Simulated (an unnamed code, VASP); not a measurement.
# One calculation of NiH, two programs

```
Ni H
1.0
     0.00000    1.89749    1.89749
     1.89749    0.00000    1.89749
     1.89749    1.89749    0.00000
Ni H
1 1
Direct
  0.00000 0.00000 0.00000
  0.50000 0.50000 0.50000
```

Alike in both runs: task single point; functional PBE; k mesh 20 × 20 × 20; occupations gaussian, width 0.1 eV; no spin polarisation.

|  | VASP | unnamed code |
| --- | --- | --- |
| version | VASP 6.6.1 | unnamed code |
| potentials or method | VASP PAW PBE potentials, release 64 (Ni, H) | scalar-relativistic, plane waves, PAW |
| plane-wave cutoff (eV) | 520 | 420 |
| valence electrons in the cell | 11 | 19 |

```csv
,VASP,unnamed code,unnamed code less VASP
gap on the k mesh at the Fermi level (eV),none,none,-
pressure (GPa),-10.1,-10.1,+0.01
```

A gap of «none» marks a metal or a gap that the smearing closes. The two sets of potentials don't hold the same shells in valence.

Spin polarisation is off, so any magnetic state and its effect on volume and gap are missing.

Cost of the runs:

- unnamed code: 6 s of wall time on 1 thread (processor not recorded), started by `dft run input.yaml --threads 1 --pin off --max-ram 2560MiB --backend cpu --events-out ev --progress --plain --runs-dir out`.

Each run was timed once on a host shared with other jobs, which can slow it. A time includes anything else that the run computed. The unnamed code was a development build. These times show the scale of the cost.
